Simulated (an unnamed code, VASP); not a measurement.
Two plane-wave programs on MgSe

The input INCAR:

```
  PREC = Accurate
  ENCUT = 520
  EDIFF = 1E-7
  ISMEAR = -1
  SIGMA = 0.05
  LREAL = F
  LASPH = T
  NELM = 100
  ALGO = Normal
  ISIF = 2
  LWAVE = F
  LCHARG = F
  GGA = PE
  NBANDS = 16
```

Contents of KPOINTS:

```
regular mesh
0
Gamma
  7 7 4
```

Contents of POSCAR:

```
MgSe
1.0
    4.1352906405      0.0000000000      0.0000000000
   -2.0676453203      3.5812667468      0.0000000000
    0.0000000000      0.0000000000      6.6775620933
Se Mg
2 2
Direct
    0.3333333333      0.6666666667      0.3766877600
    0.6666666667      0.3333333333      0.8766877600
    0.3333333333      0.6666666667      0.9983122400
    0.6666666667      0.3333333333      0.4983122400
```

The input input.yaml:

```yaml
crystal:
  lattice:
    - [4.1352906405, 0.0, 0.0]
    - [-2.0676453203, 3.5812667468, 0.0]
    - [0.0, 0.0, 6.6775620933]
  atoms:
    - { symbol: Se, position: [0.3333333333, 0.6666666667, 0.37668776] }
    - { symbol: Se, position: [0.6666666667, 0.3333333333, 0.87668776] }
    - { symbol: Mg, position: [0.3333333333, 0.6666666667, 0.99831224] }
    - { symbol: Mg, position: [0.6666666667, 0.3333333333, 0.49831224] }
hamiltonian:
  xc: pbe
  pseudopotentials: { kind: paw }
kpoints:
  mp_grid: { grid: [7, 7, 4] }
scf:
  occupations: { method: fermi_dirac, width: 0.05 }
output:
  forces: true
  stress: true
  eigenvalues: true
```

Change from the starting cell: volume scaled by 0.94.

Alike in both runs: task single point; functional PBE; k mesh 7 × 7 × 4; occupations fermi-dirac, width 0.05 eV; no spin polarisation.

```csv
,VASP,unnamed code
version,VASP 6.6.1,unnamed code
potentials or method,"VASP PAW PBE potentials, release 64 (Se, Mg)",unnamed-code PAW
plane-wave cutoff (eV),520,420
valence electrons in the cell,16,52
```

```csv
,VASP,unnamed code,unnamed code less VASP
gap on the k mesh at the Fermi level (eV),2.94,2.94,+0.006
least direct gap on the mesh (eV),2.94,2.94,+0.006
pressure (GPa),4.6,4.6,+0.02
largest component of the traceless stress (GPa),0.06,0.06,+0.005
rms of the force components (eV/Å),0.010,0.010,+0.0001
```

Atom by atom the forces differ by 0.000 eV/Å (rms over components). The two sets of potentials don't hold the same shells in valence.

Caveats: odd divisions of the mesh miss points on the zone boundary, where band edges often lie, so the gap on the mesh can be too wide (unnamed code).

Time and hardware:

|  | VASP | unnamed code |
| --- | --- | --- |
| wall time | not given | 2.5 s |
| run on | 1 core | 2 threads |
| processor | Intel Xeon Platinum 8375C (Ice Lake) | Arm Neoverse V2 |
| launch command | `mpirun -np 1 vasp_std > vasp.out` | `dft run input.yaml --threads 2 --pin off --max-ram 5120MiB --backend cpu --events-out ev --progress --plain --runs-dir out` |

Each run was timed once on a host shared with other jobs, which can slow it. A time includes anything else that the run computed. The unnamed code was a development build.
